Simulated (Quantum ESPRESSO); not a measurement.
Crystal: SiB6.

```xyz
7
Lattice="4.1300 0.0000 0.0000 0.0000 4.1300 0.0000 0.0000 0.0000 4.1300" Properties=species:S:1:pos:R:3 pbc="T T T"
Si    0.0000    0.0000    0.0000
B     2.0650    2.0650    3.2627
B     2.0650    2.0650    0.8673
B     2.0650    3.2627    2.0650
B     3.2627    2.0650    2.0650
B     2.0650    0.8673    2.0650
B     0.8673    2.0650    2.0650
```

* Program: Quantum ESPRESSO 7.5
* Task: single point
* Functional: PBE
* Potentials or basis: SSSP 1.3 efficiency PBE
* Cutoff: 748 eV
* Density cutoff: 5987 eV
* k mesh: 7 × 7 × 7
* Occupations: fermi-dirac, width 0.05 eV
* Spin: no spin polarisation

On this cell: pressure 3.5 GPa; largest force 2.646 eV/Å; band gap on the k mesh 0.50 eV, indirect (least direct gap 1.51 eV).

The same run follows on a disturbed copy (atoms moved at random, drawn with an rms of 0.05 Å):

```
Si B
1.0
     4.13000    0.00000    0.00000
     0.00000    4.13000    0.00000
     0.00000    0.00000    4.13000
Si B
1 6
Cartesian
  -0.0303 -0.0092 -0.0181
  2.0372 2.0361 3.2482
  2.0731 2.0803 0.8454
  2.0844 3.2098 2.0360
  3.2523 2.0792 2.0313
  2.0539 0.8671 2.0569
  0.8564 2.0823 2.0662
```

What does the disturbed cell give?

The energy moves by +31.8 meV/atom; pressure 4.9 GPa; largest force 4.825 eV/Å; band gap on the k mesh 0.50 eV, indirect (least direct gap 1.38 eV).

Forces on the atoms (eV/Å):
```
Si  -0.106  0.007 -0.010
B    0.522  0.335  2.663
B   -0.531 -0.828 -2.706
B   -0.554  4.766  0.516
B    3.118 -0.688  0.503
B    0.164 -3.260 -0.430
B   -2.613 -0.332 -0.536
```

Stress tensor (GPa, compression positive):
```
 4.30 -1.02  2.00
-1.02  6.33  1.97
 2.00  1.97  3.94
```

Caveats: an odd mesh through Γ misses points on the zone boundary, where band edges often lie; forces of over 1 eV/Å show positions far from the minimum, so gaps and moduli don't describe the material at rest (some runs).

Run times: of two timed runs behind this (PBE single point; inputs of 7 atoms), the shorter needed 32 s of wall time and the longer 2.8 min, on one thread of Arm Neoverse V1. Launch command of the longer: `OMP_NUM_THREADS=1 pw.x -in pw.in > pw.out`. The hosts were shared with other jobs, which can slow a run.
